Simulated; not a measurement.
Input and command of a plane-wave DFT calculation:

```yaml
crystal:
  lattice:
    - [3.1900701689, 0.0, 0.0]
    - [0.0, 3.1900701689, 0.0]
    - [0.0, 0.0, 26.4908154084]
  atoms:
    - { symbol: Si, position: [0.0, 0.0, 0.3208659254] }
    - { symbol: Mo, position: [0.5, 0.5, 0.3695643773] }
    - { symbol: Si, position: [0.0, 0.0, 0.4182628292] }
    - { symbol: Si, position: [0.5, 0.5, 0.4657506093] }
    - { symbol: Mo, position: [0.0, 0.0, 0.5150132888] }
    - { symbol: Si, position: [0.5, 0.5, 0.5601125934] }
    - { symbol: "N", position: [0.0, 0.5, 0.5933316539] }
    - { symbol: H, position: [-0.0586997488, 0.5220214793, 0.6310805863] }
basis:
  ecutwfc: 420
kpoints:
  mp_grid: { grid: [9, 9, 1] }
hamiltonian:
  xc: pbesol
scf:
  occupations: { method: gaussian, width: 0.1 }
output:
  forces: true
  eigenvalues: true
  write_density: true
  write_potential: true
  elf: true
  volumetric_format: npy
relax:
  adjacent_minimum: "off"
  f_tol: 0.03
  max_steps: 70
  constraints: [{ sites: [0, 1, 2] }]
efield:
  axis: 3
  dipole_correction: true
  ramp_width: 0.04
```

```bash
dft run input.yaml --threads 2 --pin off --max-ram 5120MiB --backend cpu --events-out ev --progress --plain --runs-dir out
```

Processor: Intel(R) Xeon(R) 6975P-C (Granite Rapids), 2 threads, on a host shared with other jobs.

Q: Estimate time, memory and problem size.

A: About 2.4 min on 2 threads of Intel(R) Xeon(R) 6975P-C (Granite Rapids), with other jobs on the host, peak memory 0.69 GiB. It solves 33 bands at 41 k points (the mesh reduced by symmetry) with about 5305 plane waves, in 72 SCF iterations over 13 ionic steps.
